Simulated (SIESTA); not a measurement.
InSnTe2 under changes of volume

One of the cells (31.198 Å³/atom); the others are scaled copies at fixed shape and fractional positions:

```
Te Sn In
1.0
     2.23243    1.28889    7.22834
    -2.23243    1.28889    7.22834
     0.00000   -2.57779    7.22834
Te Sn In
2 1 1
Direct
  0.25088 0.25088 0.25088
  0.74912 0.74912 0.74912
  0.50000 0.50000 0.50000
  0.00000 0.00000 0.00000
```

The cell comes from a database or a generator and needn't be the stable form of this composition.

```yaml
Program: SIESTA 5.4.2
Functional: LDA
Potentials_or_basis: PseudoDojo 0.4 standard (LDA files)
Basis: DZP (energy shift 0.003 Ry; two zetas on semicore shells)
Grid_cutoff: 500 Ry
Energy_shift: 0.003 Ry
k_mesh: 7 × 7 × 7
Occupations: fermi-dirac, width 0.05 eV
Spin: no spin polarisation
```

```csv
volume (Å³/atom),energy over the lowest point (meV/atom),pressure (GPa),largest force (eV/Å)
29.326,0.94,0.8,0.054
29.950,0.00,-0.3,0.033
30.574,3.12,-1.3,0.012
31.198,9.86,-2.1,0.006
31.822,19.81,-2.9,0.022
32.446,32.57,-3.6,0.038
33.070,?,?,?
```

Task: What does the run at 33.070 Å³/atom give?

Result: Energy over the lowest point 47.81 meV/atom; pressure -4.2 GPa; largest force 0.053 eV/Å.

Worked out: A Birch-Murnaghan fit of order 3 (a polynomial in V^(-2/3)) to the other rows has its minimum at 29.77 Å³/atom with B0 = V·E''(V) = 52 GPa and B' = 4.8 at fixed shape and positions, which overstates the stiffness. It gives 47.85 meV/atom at 33.070 Å³/atom, against the run's 47.81, and -dE/dV = -4.2 GPa, against -4.2.

Energies are extrapolated to zero smearing.

Caveats: the basis of atomic orbitals isn't converged, which shifts pressures, moduli and gaps.

Run times: 7 timed runs behind this (LDA single point; inputs of 4 atoms) took 3.7 to 4.7 min of wall time each (median 4.1 min), on one thread of Intel Xeon Platinum 8488C (Sapphire Rapids). Launch command of the longest: `siesta InSnTe2.fdf > InSnTe2.out 2>&1`. The hosts were shared, so the times are rough.
